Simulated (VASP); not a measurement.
GdO, 2 atoms in the cell. The typed cell holds 2 atoms: a = 3.818 Å, b = 3.818 Å, c = 3.818 Å, α = 60.00°, β = 60.00°, γ = 60.00°.  The cell isn't the ideal one: atoms moved at random, drawn with an rms of 0.05 Å.

- Program: VASP 6.6.1
- Task: single point
- Functional: PBE
- Potentials or basis: VASP PAW PBE potentials, release 64 (Gd, O)
- Cutoff: 520 eV
- k mesh: 9 × 9 × 9
- Occupations: fermi-dirac, width 0.05 eV
- Spin: collinear spin, ferromagnetic start
- Starting moments: [7.0, 0.0] μB
- Further INCAR settings: ALGO = Normal; EDIFF = 1e-07; NBANDS = 23

Potentials or basis: VASP PAW PBE potentials, release 64 (Gd, O).

The run is started by

```console
$ cat potpaw_PBE.64/Gd/POTCAR potpaw_PBE.64/O/POTCAR > POTCAR
$ mpirun -np 1 vasp_std > vasp.out
```

Hardware: 1 thread of Intel(R) Xeon(R) Platinum 8259CL CPU @ 2.50GHz (Skylake/Cascade Lake), on a shared host.

Q: How long does it take, and how much memory?

A: Wall time 19 min on 1 thread of Intel(R) Xeon(R) Platinum 8259CL CPU @ 2.50GHz (Skylake/Cascade Lake), with other jobs on the host, peak memory 0.61 GiB. Counts: scf iterations 23, k points 365.
